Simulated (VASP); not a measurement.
A run of VASP 6.6.1 is set up as follows.

The input INCAR:

```
PREC = Accurate ; ENCUT = 520
EDIFF = 1E-7 ; ISMEAR = 0
SIGMA = 0.1 ; LREAL = F
LASPH = T ; NELM = 100
ALGO = Normal ; ISIF = 2
LWAVE = F ; LCHARG = F
GGA = PE ; IVDW = 12
NBANDS = 14
```

The input KPOINTS:

```
regular mesh
0
Gamma
  18 18 18
```

The input POSCAR:

```
NbH2
1.0
    0.0000000000      2.2528112544      2.2528112544
    2.2528112544      0.0000000000      2.2528112544
    2.2528112544      2.2528112544      0.0000000000
Nb H
1 2
Direct
    0.0000000000      0.0000000000      0.0000000000
    0.2500000000      0.2500000000      0.2500000000
    0.7500000000      0.7500000000      0.7500000000
```

Potentials or basis: VASP PAW PBE potentials, release 64 (Nb_sv, H).

The run is started by

```console
$ cat potpaw_PBE.64/Nb_sv/POTCAR potpaw_PBE.64/H/POTCAR > POTCAR
$ mpirun -np 1 vasp_std > vasp.out
```

Q: Predict the band gap on the k mesh.

A: None (metal or under the smearing width).

Q: Estimate the dispersion energy per atom.

A: -0.316 eV.

Q: What does it give for the pressure?

A: -0.5 GPa.

Caveat: pairwise dispersion overbinds metals, which lowers pressure and volume.

Cost: the PBE+D3(BJ) single point behind this (3 atoms in its input) took 18 s on one MPI rank of Intel Xeon 6975P-C (Granite Rapids). The host was shared, so the time is rough.
